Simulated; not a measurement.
Take a crystal in which Sn has been replaced by Pb on all its sites, with the cell rescaled by a rough guess (in some cases also distorted within its space group) and nothing relaxed:

```xyz
3
Lattice="0.0000 3.8163 3.8163 3.8163 0.0000 3.8163 3.8163 3.8163 0.0000" Properties=species:S:1:pos:R:3 pbc="T T T"
Ca    5.7245    5.7245    5.7245
Ca    1.9082    1.9082    1.9082
Pb    0.0000    0.0000    0.0000
```

All numbers below come from an electronic-structure code, DFT PBEsol, scalar-relativistic, plane waves, PAW.

Cutoff 420 eV; k points 6×6×6 on the computed 3-atom cell (Γ-centred); Gaussian smearing, width 0.02 eV; no spin polarisation.

Question: Will this cell want to expand or contract, and how hard?

Answer: The pressure is -1.2 GPa (positive in compression), so the cell would contract.

Question: Is it a metal on this mesh?

Answer: No: the gap is 0.64 eV, the least direct gap 0.72 eV.

Question: What is its energy against the elements in their standard states?

Answer: -0.536 eV/atom at this unrelaxed geometry, with the elements in the same functional.

Spin-orbit coupling is left out, which matters for the bands of heavy elements.

Cost: 3 timed runs behind this needed 0.71 to 5.3 s of wall time each, on 1 to 4 threads (processor not recorded). For example: PBEsol single point, 5.3 s on one thread. Launch command of the longest: `dft run input.yaml --threads 1 --pin off --max-ram 1331MiB --backend cpu --events-out ev --progress --plain --runs-dir out`. The program was a development build.
